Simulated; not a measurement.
# Nb₂N: a line through a two-coordinate scan

One line of a two-coordinate grid on Nb₂N (P-3m1, No. 164; 3 atoms in the cell): lattice constant c is varied, at lattice constant a (and b) = 3.053 Å.

Computed with an electronic-structure code (DFT PBE, scalar-relativistic, plane waves, PAW, unless a step's input says otherwise).

71 further runs of the same task are left out: 71 set aside as unsound or not needed.

## Step 1: The system as given

Symmetry: P-3m1, No. 164, trigonal system. Conventional cell: a = 3.141 Å, b = 3.141 Å, c = 4.846 Å, α = 90.00°, β = 90.00°, γ = 120.00°. Around Nb (site symmetry 3m) lie 3 N at 2.17 Å. Around N (site symmetry -3m) lie 6 Nb at 2.17 Å.

As a file:

```cif
data_structure
_symmetry_space_group_name_H-M 'P 1'
_symmetry_Int_Tables_number 1
_cell_length_a 3.1410
_cell_length_b 3.1410
_cell_length_c 4.8459
_cell_angle_alpha 90.000
_cell_angle_beta 90.000
_cell_angle_gamma 120.000
_cell_volume 41.40
loop_
_atom_site_label
_atom_site_type_symbol
_atom_site_fract_x
_atom_site_fract_y
_atom_site_fract_z
_atom_site_occupancy
Nb1 Nb 0.66667 0.33333 0.25337 1
Nb2 Nb 0.33333 0.66667 0.74663 1
N1 N 0.00000 0.00000 0.50000 1
```

It goes back to an entry of the Materials Project, which need not be the stable form.

This cell was relaxed beforehand with the same method: volume 13.80 Å³/atom, gap on the mesh none (metal).

## Step 2: The scan

The energy is mapped over the lattice constants a and c of the conventional cell.

- lattice constant a (and b): 11 values from 2.921 to 3.361 Å
- lattice constant c: 11 values from 4.604 to 5.088 Å

Nothing else is relaxed (fractional coordinates fixed). Energies count from the relaxed crystal. Points are written as (first, second).

## Step 3: The run at (3.053 Å, 4.604 Å)

input.yaml reads:

```yaml
crystal:
  lattice:
    - [3.053, 0.0, 0.0]
    - [-1.5265, 2.6439755578, 0.0]
    - [0.0, 0.0, 4.6036]
  atoms:
    - { symbol: Nb, position: [0.6666666667, 0.3333333333, 0.2533698417] }
    - { symbol: Nb, position: [0.3333333333, 0.6666666667, 0.7466301583] }
    - { symbol: "N", position: [0.0, 0.0, 0.5] }
basis:
  ecutwfc: 520.0
kpoints:
  mp_grid: { grid: [15, 15, 8] }
hamiltonian:
  xc: pbe
scf:
  occupations: { method: gaussian, width: 0.15 }
output:
  forces: true
  stress: true
  eigenvalues: true
```

Command:

```sh
dft run input.yaml --threads 2 --pin off --max-ram 4096MiB --backend cpu --events-out ev --progress --plain --runs-dir out
```

The program printed, shortened:

```text
Warning: RAYON_NUM_THREADS=2 ignored (pool sized by the plan → 2); use --threads N
[...]
Pseudopotentials: kind: paw
Pseudopotential: Nb, paw, valence charge 13, recommended cutoff 420 eV (normal), Nb.paw
Pseudopotential: N, paw, valence charge 5, recommended cutoff 420 eV (normal), N.paw
Functional definition: PBE
[...]
Crystal: 3 atoms, lattice volume = 37.161 Å³
Basis set: ecut = 520 eV, 1001 PW (Γ), exchange–correlation on 48×48×72 points (8 copies of the dense FFT grid, shifted against one another)
Bands: 20, of which v1, the nominal top of the filled ones, is band 16 counted from 1 (15 counted from 0)
Symmetry: 12 space group operations
Space group: P-3m1 (ITA 164), of the structure as read, at distance tolerance 3.3e-5 Å
k-points: 192 of 1800
[...]
SCF iter   1: F=—  HF=-9490.600844 eV  |F-HF|=—  |Δ(HF+E_count)|=         —  Δρ=6.38e-3  dr2=1.03e-2  ethr=1.77e-3  ⟨swp⟩=5.0  Hψ=16958  notcnv=0
[...]
SCF iter   6: F=-9490.598707 eV  HF=-9490.598707 eV  |F-HF|=1.48e-8  |Δ(HF+E_count)|=   7.31e-8  Δρ=1.48e-5  dr2=2.63e-8  ethr=3.23e-10  ⟨swp⟩=4.0  Hψ=16591  notcnv=0
[...]
SCF converged after 6 iterations
Free energy (F): -9490.598707 eV
[...]
E sigma→0 (E₀):  -9490.593009 eV
Entropy (-TS):   -0.011396 eV (-3.799 meV/atom)
Fermi energy:    20.415436 eV
[...]
--- Forces (eV/Å), atoms counted from 1 ---
  atom   1  Nb    -0.00000000    -0.00000000    -0.88397717
  atom   2  Nb     0.00000000     0.00000000     0.88397717
  atom   3  N      0.00000000     0.00000000     0.00000000
[...]
--- Stress (GPa, compression-positive) ---
       32.713105       0.000000      -0.000000
        0.000000      32.713105       0.000000
       -0.000000       0.000000      38.255948
  P = ⅓ Tr σ = 34.5607 GPa (345.607 kbar)
--- Band table (eV; the first three rows and the last of 192) ---
  k-point 0: bands = ["-34.9099", "-34.6114", "-11.8465", "-10.6385", "-10.6385", "-10.4196", "-10.4196", "-10.1685", "3.8016", "12.4611", "13.9525", "13.9525", "17.3432", "20.0322", "20.0322", "20.1948", "20.4651", "20.4651", "21.1664", "21.8513"]
[...]
```

Run time: 3.9 s. Hardware: 2 threads of Intel Xeon Platinum 8259CL at 2.50GHz (Skylake/Cascade Lake), shared host; peak memory 0.5 GiB.

That is 142 meV/atom from the zero.

## Step 4: The run at (3.053 Å, 4.652 Å)

Changes to input.yaml since step 3:

```diff
@@ -4,3 +4,3 @@
     - [-1.5265, 2.6439755578, 0.0]
-    - [0.0, 0.0, 4.6036]
+    - [0.0, 0.0, 4.6521]
   atoms:
```

Command:

```sh
dft run input.yaml --threads 2 --pin off --max-ram 4096MiB --backend cpu --events-out ev --progress --plain --runs-dir out
```

The program printed, shortened:

```text
[...]
SCF converged after 6 iterations
Free energy (F): -9490.684942 eV
[...]
E sigma→0 (E₀):  -9490.679327 eV
Entropy (-TS):   -0.011232 eV (-3.744 meV/atom)
Fermi energy:    20.195698 eV
[...]
--- Forces (eV/Å), atoms counted from 1 ---
  atom   1  Nb    -0.00000000    -0.00000000    -0.84443629
  atom   2  Nb     0.00000000     0.00000000     0.84443629
  atom   3  N      0.00000000    -0.00000000     0.00000000
[...]
--- Stress (GPa, compression-positive) ---
       29.646952       0.000000      -0.000000
        0.000000      29.646952       0.000000
       -0.000000       0.000000      32.365169
  P = ⅓ Tr σ = 30.5530 GPa (305.530 kbar)
--- Band table (eV; the first three rows and the last of 192) ---
  k-point 0: bands = ["-35.1559", "-34.8793", "-12.0559", "-10.8793", "-10.8793", "-10.6775", "-10.6775", "-10.4547", "3.5901", "12.2868", "13.8112", "13.8112", "17.0720", "19.8190", "19.8190", "19.8550", "20.2826", "20.2826", "20.9338", "21.5988"]
[...]
```

It took 5.1 s on 2 threads of Intel Xeon Platinum 8259CL at 2.50GHz (Skylake/Cascade Lake), shared host; peak memory 0.51 GiB.

That is 113 meV/atom from the zero.

## Step 5: The run at (3.053 Å, 4.701 Å)

Changes to input.yaml since step 4:

```diff
@@ -4,3 +4,3 @@
     - [-1.5265, 2.6439755578, 0.0]
-    - [0.0, 0.0, 4.6521]
+    - [0.0, 0.0, 4.7006]
   atoms:
```

Command:

```sh
dft run input.yaml --threads 2 --pin off --max-ram 4096MiB --backend cpu --events-out ev --progress --plain --runs-dir out
```

The program printed, shortened:

```text
[...]
SCF converged after 6 iterations
Free energy (F): -9490.757072 eV
[...]
E sigma→0 (E₀):  -9490.751479 eV
Entropy (-TS):   -0.011187 eV (-3.729 meV/atom)
Fermi energy:    19.979434 eV
[...]
--- Forces (eV/Å), atoms counted from 1 ---
  atom   1  Nb    -0.00000000    -0.00000000    -0.79978712
  atom   2  Nb     0.00000000     0.00000000     0.79978712
  atom   3  N      0.00000000     0.00000000     0.00000000
[...]
--- Stress (GPa, compression-positive) ---
       26.765091       0.000000       0.000000
        0.000000      26.765091      -0.000000
        0.000000       0.000000      26.714553
  P = ⅓ Tr σ = 26.7482 GPa (267.482 kbar)
--- Band table (eV; the first three rows and the last of 192) ---
  k-point 0: bands = ["-35.3983", "-35.1422", "-12.2627", "-11.1165", "-11.1165", "-10.9307", "-10.9307", "-10.7357", "3.3833", "12.1157", "13.6744", "13.6744", "16.8067", "19.5243", "19.6056", "19.6056", "20.1068", "20.1068", "20.7024", "21.3500"]
[...]
```

Run time: 4 s. Hardware: 2 threads of Intel Xeon Platinum 8259CL at 2.50GHz (Skylake/Cascade Lake), shared host; peak memory 0.5 GiB.

On the map this point reads 89 meV/atom.

## Step 6: The run at (3.053 Å, 4.749 Å)

Changes to input.yaml since step 5:

```diff
@@ -4,3 +4,3 @@
     - [-1.5265, 2.6439755578, 0.0]
-    - [0.0, 0.0, 4.7006]
+    - [0.0, 0.0, 4.749]
   atoms:
```

Command:

```sh
dft run input.yaml --threads 2 --pin off --max-ram 4096MiB --backend cpu --events-out ev --progress --plain --runs-dir out
```

The program printed, shortened:

```text
Warning: RAYON_NUM_THREADS=2 ignored (pool sized by the plan → 2); use --threads N
[...]
[... 4 set-up lines as earlier in the session ...]
[...]
Crystal: 3 atoms, lattice volume = 38.334 Å³
Basis set: ecut = 520 eV, 1073 PW (Γ), exchange–correlation on 48×48×72 points (8 copies of the dense FFT grid, shifted against one another)
Bands: 20, of which v1, the nominal top of the filled ones, is band 16 counted from 1 (15 counted from 0)
[... 1 set-up line as earlier in the session ...]
Space group: P-3m1 (ITA 164), of the structure as read, at distance tolerance 3.4e-5 Å
k-points: 192 of 1800
[...]
SCF iter   1: F=—  HF=-9490.817110 eV  |F-HF|=—  |Δ(HF+E_count)|=         —  Δρ=5.74e-3  dr2=7.88e-3  ethr=1.77e-3  ⟨swp⟩=5.0  Hψ=16919  notcnv=0
[...]
SCF iter   6: F=-9490.815609 eV  HF=-9490.815609 eV  |F-HF|=8.19e-9  |Δ(HF+E_count)|=   2.52e-8  Δρ=1.40e-5  dr2=2.51e-8  ethr=3.23e-10  ⟨swp⟩=3.8  Hψ=16048  notcnv=0
[...]
SCF converged after 6 iterations
Free energy (F): -9490.815609 eV
[...]
E sigma→0 (E₀):  -9490.809886 eV
Entropy (-TS):   -0.011446 eV (-3.815 meV/atom)
Fermi energy:    19.765747 eV
[...]
--- Forces (eV/Å), atoms counted from 1 ---
  atom   1  Nb    -0.00000000     0.00000000    -0.75221958
  atom   2  Nb     0.00000000    -0.00000000     0.75221958
  atom   3  N      0.00000000     0.00000000     0.00000000
[...]
--- Stress (GPa, compression-positive) ---
       24.050397      -0.000000      -0.000000
        0.000000      24.050397       0.000000
       -0.000000       0.000000      21.342609
  P = ⅓ Tr σ = 23.1478 GPa (231.478 kbar)
--- Band table (eV; the first three rows and the last of 192) ---
  k-point 0: bands = ["-35.6368", "-35.3997", "-12.4666", "-11.3499", "-11.3499", "-11.1788", "-11.1788", "-11.0109", "3.1816", "11.9482", "13.5422", "13.5422", "16.5474", "19.2031", "19.3934", "19.3934", "19.9369", "19.9369", "20.4728", "21.1055"]
[...]
```

It took 4.3 s on 2 threads of Intel Xeon Platinum 8259CL at 2.50GHz (Skylake/Cascade Lake), shared host; peak memory 0.49 GiB.

That is 70 meV/atom from the zero.

## Step 7: Grid point (3.053 Å, 4.798 Å)

Changes to input.yaml since step 6:

```diff
@@ -4,3 +4,3 @@
     - [-1.5265, 2.6439755578, 0.0]
-    - [0.0, 0.0, 4.749]
+    - [0.0, 0.0, 4.7975]
   atoms:
```

Command:

```sh
dft run input.yaml --threads 2 --pin off --max-ram 4096MiB --backend cpu --events-out ev --progress --plain --runs-dir out
```

The program printed, shortened:

```text
Warning: RAYON_NUM_THREADS=2 ignored (pool sized by the plan → 2); use --threads N
[...]
[... 4 set-up lines as earlier in the session ...]
[...]
Crystal: 3 atoms, lattice volume = 38.726 Å³
Basis set: ecut = 520 eV, 1085 PW (Γ), exchange–correlation on 48×48×72 points (8 copies of the dense FFT grid, shifted against one another)
Bands: 20, of which v1, the nominal top of the filled ones, is band 16 counted from 1 (15 counted from 0)
[... 2 set-up lines as earlier in the session ...]
k-points: 192 of 1800
[...]
SCF iter   1: F=—  HF=-9490.862838 eV  |F-HF|=—  |Δ(HF+E_count)|=         —  Δρ=5.60e-3  dr2=7.35e-3  ethr=1.77e-3  ⟨swp⟩=5.0  Hψ=16877  notcnv=0
[...]
SCF iter   6: F=-9490.861483 eV  HF=-9490.861483 eV  |F-HF|=1.46e-8  |Δ(HF+E_count)|=   5.29e-8  Δρ=7.33e-6  dr2=2.66e-8  ethr=3.23e-10  ⟨swp⟩=5.1  Hψ=13597  notcnv=0
[...]
SCF converged after 6 iterations
Free energy (F): -9490.861483 eV
[...]
E sigma→0 (E₀):  -9490.855453 eV
Entropy (-TS):   -0.012060 eV (-4.020 meV/atom)
Fermi energy:    19.553633 eV
[...]
--- Forces (eV/Å), atoms counted from 1 ---
  atom   1  Nb     0.00000000    -0.00000000    -0.70279453
  atom   2  Nb    -0.00000000     0.00000000     0.70279453
  atom   3  N      0.00000000     0.00000000     0.00000000
[...]
--- Stress (GPa, compression-positive) ---
       21.466235      -0.000000       0.000000
        0.000000      21.466235      -0.000000
        0.000000      -0.000000      16.256262
  P = ⅓ Tr σ = 19.7296 GPa (197.296 kbar)
--- Band table (eV; the first three rows and the last of 192) ---
  k-point 0: bands = ["-35.8724", "-35.6530", "-12.6685", "-11.5804", "-11.5804", "-11.4229", "-11.4229", "-11.2818", "2.9842", "11.7834", "13.4138", "13.4138", "16.2931", "18.8899", "19.1821", "19.1821", "19.7712", "19.7712", "20.2439", "20.8642"]
[...]
```

It took 3.9 s on 2 threads of Intel Xeon Platinum 8259CL at 2.50GHz (Skylake/Cascade Lake), shared host; peak memory 0.49 GiB.

On the map this point reads 54 meV/atom.

## Step 8: Changing settings: mixing.algorithm msr1, mixing.beta 0.3, mixing.ndim 8

Changes to input.yaml since step 7:

```diff
@@ -17,5 +17,6 @@
   occupations: { method: gaussian, width: 0.15 }
+  mixing: { algorithm: msr1, beta: 0.3, ndim: 8 }
 output:
   forces: true
+  eigenvalues: true
   stress: true
-  eigenvalues: true
```

Command:

```sh
dft run input.yaml --threads 2 --pin off --max-ram 4096MiB --backend cpu --events-out ev --progress --plain --runs-dir out
```

The program printed, shortened:

```text
Warning: RAYON_NUM_THREADS=2 ignored (pool sized by the plan → 2); use --threads N
[...]
[... 4 set-up lines as earlier in the session ...]
[...]
Crystal: 3 atoms, lattice volume = 38.726 Å³
Basis set: ecut = 520 eV, 1085 PW (Γ), exchange–correlation on 48×48×72 points (8 copies of the dense FFT grid, shifted against one another)
Bands: 20, of which v1, the nominal top of the filled ones, is band 16 counted from 1 (15 counted from 0)
[... 2 set-up lines as earlier in the session ...]
k-points: 192 of 1800
[...]
SCF iter   1: F=—  HF=-9490.862838 eV  |F-HF|=—  |Δ(HF+E_count)|=         —  Δρ=5.60e-3  dr2=7.35e-3  ethr=1.77e-3  ⟨swp⟩=5.0  Hψ=16877  notcnv=0
[...]
SCF iter   7: F=-9490.861483 eV  HF=-9490.861483 eV  |F-HF|=2.89e-9  |Δ(HF+E_count)|=   3.25e-8  Δρ=4.06e-6  dr2=7.48e-9  ethr=3.23e-10  ⟨swp⟩=4.7  Hψ=12624  notcnv=0
[...]
SCF converged after 7 iterations
Free energy (F): -9490.861483 eV
[...]
E sigma→0 (E₀):  -9490.855453 eV
Entropy (-TS):   -0.012060 eV (-4.020 meV/atom)
Fermi energy:    19.553640 eV
[...]
--- Forces (eV/Å), atoms counted from 1 ---
  atom   1  Nb    -0.00000000    -0.00000000    -0.70288142
  atom   2  Nb    -0.00000000     0.00000000     0.70288142
  atom   3  N     -0.00000000     0.00000000     0.00000000
[...]
--- Stress (GPa, compression-positive) ---
       21.466546       0.000000       0.000000
        0.000000      21.466546      -0.000000
        0.000000      -0.000000      16.256649
  P = ⅓ Tr σ = 19.7299 GPa (197.299 kbar)
--- Band table (eV; the first three rows and the last of 192) ---
  k-point 0: bands = ["-35.8724", "-35.6530", "-12.6685", "-11.5804", "-11.5804", "-11.4229", "-11.4229", "-11.2818", "2.9842", "11.7834", "13.4139", "13.4139", "16.2931", "18.8899", "19.1821", "19.1821", "19.7713", "19.7713", "20.2439", "20.8642"]
[...]
```

Wall time 4 s (2 threads of Intel Xeon Platinum 8259CL at 2.50GHz (Skylake/Cascade Lake), shared host); peak memory 0.49 GiB.

```csv
run,ending,energy change,pressure (GPa),gap (eV),force (eV/Å),cycles,time
step 7,converged,0,19.7,0.00,0.70,6,3.9 s
variant,converged,0.0 meV/atom,19.7,0.00,0.70,7,4 s
```

Same state: the changed mixing leaves the energy within 0.5 meV/atom. Cost: 7 SCF cycles against 6.

## Step 9: The run at (3.053 Å, 4.846 Å)

Changes to input.yaml since step 7:

```diff
@@ -4,3 +4,3 @@
     - [-1.5265, 2.6439755578, 0.0]
-    - [0.0, 0.0, 4.7975]
+    - [0.0, 0.0, 4.8459414478]
   atoms:
```

Command:

```sh
dft run input.yaml --threads 2 --pin off --max-ram 4096MiB --backend cpu --events-out ev --progress --plain --runs-dir out
```

The program printed, shortened:

```text
[...]
SCF converged after 6 iterations
Free energy (F): -9490.895292 eV
[...]
E sigma→0 (E₀):  -9490.888799 eV
Entropy (-TS):   -0.012986 eV (-4.329 meV/atom)
Fermi energy:    19.343871 eV
[...]
--- Forces (eV/Å), atoms counted from 1 ---
  atom   1  Nb    -0.00000000    -0.00000000    -0.65358612
  atom   2  Nb     0.00000000     0.00000000     0.65358612
  atom   3  N      0.00000000     0.00000000     0.00000000
[...]
--- Stress (GPa, compression-positive) ---
       18.992555       0.000000      -0.000000
        0.000000      18.992555      -0.000000
       -0.000000      -0.000000      11.505655
  P = ⅓ Tr σ = 16.4969 GPa (164.969 kbar)
--- Band table (eV; the first three rows and the last of 192) ---
  k-point 0: bands = ["-36.1045", "-35.9015", "-12.8678", "-11.8075", "-11.8075", "-11.6625", "-11.6625", "-11.5475", "2.7915", "11.6220", "13.2896", "13.2896", "16.0443", "18.5854", "18.9728", "18.9728", "19.6096", "19.6096", "20.0165", "20.6267"]
[...]
```

Wall time 3.9 s (2 threads of Intel Xeon Platinum 8259CL at 2.50GHz (Skylake/Cascade Lake), shared host); peak memory 0.5 GiB.

That is 43 meV/atom from the zero.

## Step 10: Point (3.053 Å, 4.894 Å)

Changes to input.yaml since step 9:

```diff
@@ -4,3 +4,3 @@
     - [-1.5265, 2.6439755578, 0.0]
-    - [0.0, 0.0, 4.8459414478]
+    - [0.0, 0.0, 4.8944]
   atoms:
```

Command:

```sh
dft run input.yaml --threads 2 --pin off --max-ram 4096MiB --backend cpu --events-out ev --progress --plain --runs-dir out
```

The program printed, shortened:

```text
Warning: RAYON_NUM_THREADS=2 ignored (pool sized by the plan → 2); use --threads N
[...]
[... 4 set-up lines as earlier in the session ...]
[...]
Crystal: 3 atoms, lattice volume = 39.508 Å³
Basis set: ecut = 520 eV, 1087 PW (Γ), exchange–correlation on 48×48×80 points (8 copies of the dense FFT grid, shifted against one another)
Bands: 20, of which v1, the nominal top of the filled ones, is band 16 counted from 1 (15 counted from 0)
[... 2 set-up lines as earlier in the session ...]
k-points: 192 of 1800
[...]
SCF iter   1: F=—  HF=-9490.919136 eV  |F-HF|=—  |Δ(HF+E_count)|=         —  Δρ=5.39e-3  dr2=6.77e-3  ethr=1.77e-3  ⟨swp⟩=5.0  Hψ=16875  notcnv=0
[...]
SCF iter   6: F=-9490.917934 eV  HF=-9490.917934 eV  |F-HF|=1.12e-8  |Δ(HF+E_count)|=   3.06e-8  Δρ=6.31e-6  dr2=2.12e-8  ethr=3.23e-10  ⟨swp⟩=5.0  Hψ=13187  notcnv=0
[...]
SCF converged after 6 iterations
Free energy (F): -9490.917934 eV
[...]
E sigma→0 (E₀):  -9490.910914 eV
Entropy (-TS):   -0.014040 eV (-4.680 meV/atom)
Fermi energy:    19.135472 eV
[...]
--- Forces (eV/Å), atoms counted from 1 ---
  atom   1  Nb    -0.00000000    -0.00000000    -0.60702942
  atom   2  Nb     0.00000000     0.00000000     0.60702942
  atom   3  N      0.00000000     0.00000000     0.00000000
[...]
--- Stress (GPa, compression-positive) ---
       16.603785       0.000000      -0.000000
        0.000000      16.603785      -0.000000
       -0.000000      -0.000000       7.098730
  P = ⅓ Tr σ = 13.4354 GPa (134.354 kbar)
--- Band table (eV; the first three rows and the last of 192) ---
  k-point 0: bands = ["-36.3336", "-36.1459", "-13.0651", "-12.0316", "-12.0316", "-11.8983", "-11.8983", "-11.8087", "2.6033", "11.4635", "13.1692", "13.1692", "15.8005", "18.2889", "18.7656", "18.7656", "19.4512", "19.4512", "19.7901", "20.3926"]
[...]
```

It took 4 s on 2 threads of Intel Xeon Platinum 8259CL at 2.50GHz (Skylake/Cascade Lake), shared host; peak memory 0.51 GiB.

That is 36 meV/atom from the zero.

## Step 11: The run at (3.053 Å, 4.943 Å)

Changes to input.yaml since step 10:

```diff
@@ -4,3 +4,3 @@
     - [-1.5265, 2.6439755578, 0.0]
-    - [0.0, 0.0, 4.8944]
+    - [0.0, 0.0, 4.9429]
   atoms:
```

Command:

```sh
dft run input.yaml --threads 2 --pin off --max-ram 4096MiB --backend cpu --events-out ev --progress --plain --runs-dir out
```

The program printed, shortened:

```text
[...]
SCF converged after 6 iterations
Free energy (F): -9490.930224 eV
[...]
E sigma→0 (E₀):  -9490.922745 eV
Entropy (-TS):   -0.014960 eV (-4.987 meV/atom)
Fermi energy:    18.927328 eV
[...]
--- Forces (eV/Å), atoms counted from 1 ---
  atom   1  Nb     0.00000000    -0.00000000    -0.56568505
  atom   2  Nb    -0.00000000     0.00000000     0.56568505
  atom   3  N      0.00000000    -0.00000000     0.00000000
[...]
--- Stress (GPa, compression-positive) ---
       14.297527       0.000000      -0.000000
        0.000000      14.297527      -0.000000
       -0.000000      -0.000000       3.009529
  P = ⅓ Tr σ = 10.5349 GPa (105.349 kbar)
--- Band table (eV; the first three rows and the last of 192) ---
  k-point 0: bands = ["-36.5598", "-36.3863", "-13.2605", "-12.2529", "-12.2529", "-12.1303", "-12.1303", "-12.0655", "2.4195", "11.3080", "13.0525", "13.0525", "15.5614", "18.0001", "18.5606", "18.5606", "19.2955", "19.2955", "19.5647", "20.1616"]
[...]
```

It took 3.9 s on 2 threads of Intel Xeon Platinum 8259CL at 2.50GHz (Skylake/Cascade Lake), shared host; peak memory 0.5 GiB.

On the map this point reads 32 meV/atom.

## Step 12: Point (3.053 Å, 4.991 Å)

Changes to input.yaml since step 11:

```diff
@@ -4,3 +4,3 @@
     - [-1.5265, 2.6439755578, 0.0]
-    - [0.0, 0.0, 4.9429]
+    - [0.0, 0.0, 4.9913]
   atoms:
```

Command:

```sh
dft run input.yaml --threads 2 --pin off --max-ram 4096MiB --backend cpu --events-out ev --progress --plain --runs-dir out
```

The program printed, shortened:

```text
[...]
SCF converged after 6 iterations
Free energy (F): -9490.932866 eV
[...]
E sigma→0 (E₀):  -9490.925040 eV
Entropy (-TS):   -0.015653 eV (-5.218 meV/atom)
Fermi energy:    18.719423 eV
[...]
--- Forces (eV/Å), atoms counted from 1 ---
  atom   1  Nb    -0.00000000    -0.00000000    -0.53035969
  atom   2  Nb    -0.00000000     0.00000000     0.53035969
  atom   3  N      0.00000000    -0.00000000     0.00000000
[...]
--- Stress (GPa, compression-positive) ---
       12.095097      -0.000000      -0.000000
        0.000000      12.095097       0.000000
       -0.000000       0.000000      -0.801917
  P = ⅓ Tr σ = 7.7961 GPa (77.961 kbar)
--- Band table (eV; the first three rows and the last of 192) ---
  k-point 0: bands = ["-36.7826", "-36.6223", "-13.4535", "-12.4708", "-12.4708", "-12.3580", "-12.3580", "-12.3175", "2.2404", "11.1556", "12.9397", "12.9397", "15.3275", "17.7195", "18.3586", "18.3586", "19.1425", "19.1425", "19.3408", "19.9345"]
[...]
```

Wall time 4.2 s (2 threads of Intel Xeon Platinum 8259CL at 2.50GHz (Skylake/Cascade Lake), shared host); peak memory 0.51 GiB.

Energy on the map's scale: 31 meV/atom.

(Continued in part 2 of 2.)
